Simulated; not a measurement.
The calculation used DFT PBE, scalar-relativistic, plane waves, PAW. All cells share a 420 eV cutoff and Γ-centred k meshes spaced at most about 0.3 Å⁻¹ (2π included). No spin polarisation.

All energies are static (0 K, no zero-point motion).

Compare these two cells of NaSbF6, each relaxed at this level.

1.

```xyz
8
Lattice="5.7308 0.0000 0.0000 -2.8654 4.9630 0.0000 0.0000 0.0000 5.4824" Properties=species:S:1:pos:R:3 pbc="T T T"
Na    0.0000    0.0000    2.7412
Sb    0.0000    3.3087    0.0000
F     1.2943    4.0559    1.2285
F    -1.2943    4.0559    1.2285
F     0.0000    1.8142    1.2285
F     1.2943    4.0559    4.2539
F    -1.2943    4.0559    4.2539
F     0.0000    1.8142    4.2539
```

2.

```xyz
8
Lattice="0.0000 4.2521 4.2521 4.2521 0.0000 4.2521 4.2521 4.2521 0.0000" Properties=species:S:1:pos:R:3 pbc="T T T"
Na    4.2521    4.2521    4.2521
Sb    0.0000    0.0000    0.0000
F     4.2521    4.2521    6.5860
F     4.2521    6.5860    4.2521
F     4.2521    4.2521    1.9183
F     6.5860    4.2521    4.2521
F     1.9183    4.2521    4.2521
F     4.2521    1.9183    4.2521
```

Problem. Which is lower in energy, and by how much?

Solution. Cell 2 is lower, by 143 meV/atom. Cell 1 has space group P-6m2 (No. 187), 19.5 Å³/atom and a gap of 3.76 eV on its mesh; cell 2 has space group Fm-3m (No. 225), 19.2 Å³/atom and a gap of 4.93 eV. Counting F atoms around Na and Sb (those within 1.25 times the shortest such distance or 1.15 times the sum of covalent radii), cell 1 and cell 2 both have Na 6, Sb 6. Origin: cell 1, invented; cell 2, reached from a cell as deposited in COD, among other starts.

These runs have no spin–orbit coupling, which can matter for Sb. Kohn–Sham gaps at this level usually fall short of measured ones. The missing spin–orbit coupling can work the other way here. Cells relaxed within their symmetry can be saddle points.
